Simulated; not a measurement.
The system is LuSb.

```
Lu Sb
1.0
     0.00000    3.03933    3.03933
     3.03933    0.00000    3.03933
     3.03933    3.03933    0.00000
Lu Sb
1 1
Direct
  0.00000 0.00000 0.00000
  0.50000 0.50000 0.50000
```

The cell is a database's computed one.

Base run:

- Program: an electronic-structure code
- Functional: r2SCAN
- Potentials or basis: built-in PAW
- Cutoff: 500 eV
- Density cutoff: 2000 eV
- k mesh: 6 × 6 × 6
- Occupations: fermi-dirac, width 0.05 eV
- Spin: spin-orbit coupling, no magnetisation

Its results: band gap on the k mesh none (metal or under the smearing width); pressure -0.3 GPa.

The run is repeated on the same cell with these changes: functional from r2SCAN to LDA; cutoff from 500 eV to 420 eV; density cutoff from 2000 eV to 1680 eV. What comes out?

Band gap on the k mesh none (metal or under the smearing width); pressure -5.0 GPa.

Caveats: the PAW data sets come from PBE, with cores solved anew for the run's functional, which leaves a small shift of forces and pressure.

Not every run made on this cell is shown here.

Of two timed runs behind this (inputs of 2 atoms), the shorter needed 17 s of wall time and the longer 36 s, on 2 threads of Intel Xeon 6975P-C (Granite Rapids) or Intel Xeon Platinum 8488C (Sapphire Rapids). The hosts were shared, and the program was a development build.
